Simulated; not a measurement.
N in its lowest state found on the top face of a (100) slab of Rh (Fm-3m (No. 225)), 4 planes, outer planes Rh (top) and Rh (bottom); 1 a cell of 7.14 Å², its atoms last:

```yaml
crystal:
  lattice:
    - [2.67286, 0.00000, 0.00000]
    - [0.00000, 2.67286, 0.00000]
    - [0.00000, 0.00000, 24.66999]
  atoms:
    - { symbol: Rh, position: [0.50000, 0.50000, 0.34455] }
    - { symbol: Rh, position: [0.00000, 0.00000, 0.42116] }
    - { symbol: Rh, position: [0.50000, 0.50000, 0.49538] }
    - { symbol: Rh, position: [0.00000, 0.00000, 0.58144] }
    - { symbol: N, position: [0.50000, 0.50000, 0.61450] }
```

These are results of an electronic-structure code, DFT PBEsol, scalar-relativistic, plane waves, PAW, not measurements. Settings: cutoff 420 eV, Γ-centred mesh 11×11×1 on the computed 5-atom cell, Gaussian smearing of 0.10 eV; no spin polarisation. The cell repeats along c with a dipole correction in the vacuum.

The clean top face has a work function of 5.23 eV. Adsorption changes the slab's dipole along +c by Δp = -0.0457 e·Å a cell (-0.22 D an adsorbate).

(1) What change of work function does the Helmholtz equation give?

(2) How does that compare with the calculation?

(3) What does the sign say about the electrons?

Spin polarisation was left out, and a magnetic state may lie lower.

Results:

(1) A sheet of dipoles makes a step in an electron's potential energy of −e·Δp/(ε0·A), and e/ε0 = 180.95 eV·Å for Δp in e·Å: −180.95 × (-0.0457)/7.14 = +1.16 eV. This is the change of φ(top) − φ(bottom). If the bottom face is unmoved, φ(top) becomes 6.39 eV.

(2) φ(top) changes by +1.09 eV and φ(bottom) by -0.07 eV, so their difference changes by +1.16 eV. The slab is thin enough for the adsorbate to shift the Fermi level against the bottom face too.

(3) The change of dipole points into the surface (negative end outward), so the work function rises. Electrons gather on the vacuum side. Δp also holds the adsorbate's own dipole and the moves of the surface atoms, so it isn't a charge transfer alone.

Wall times, where recorded: PBEsol cell relaxation, 7.1 s on 2 threads; PBEsol single point, 35 s on one thread; PBEsol relaxation (4 runs, 4 to 5 atoms), 80 s to 2.7 min each on one thread. They ran on Intel Xeon Platinum 8375C (Ice Lake) or Intel Xeon at 2.7 GHz (where recorded). This isn't a like-for-like benchmark. Some hosts were shared, and the program was a development build.
